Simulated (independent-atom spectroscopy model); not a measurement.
k-ratios are calculated against notional pure-element standards by Monte Carlo with 8000 tracks; absorption is included, secondary fluorescence is not, and H to Be give no line.

**Question.** At 10 keV and take-off angle 40° a compound of density 3.123 g/cm³ gives the k-ratios K Kα 0.198, Y Lα 0.421, S Kα 0.321. It holds only these elements. What is its simplest formula?

**Answer.** The composition follows by iterating the matrix correction: KYS₂, with mass fractions K 20.3 %, Y 46.3 %, S 33.4 %. The matrix corrections, mass fraction over k-ratio, are K 1.03, Y 1.10, S 1.04; the escaping fractions of the generated X-rays are K 0.90, Y 0.92, S 0.84.

Run: 0.41 s of CPU time on 1 thread of Intel(R) Xeon(R) Processor @ 2.60GHz (shared host), peak memory 0.87 GiB. The time includes the standards where they had not yet been cached.
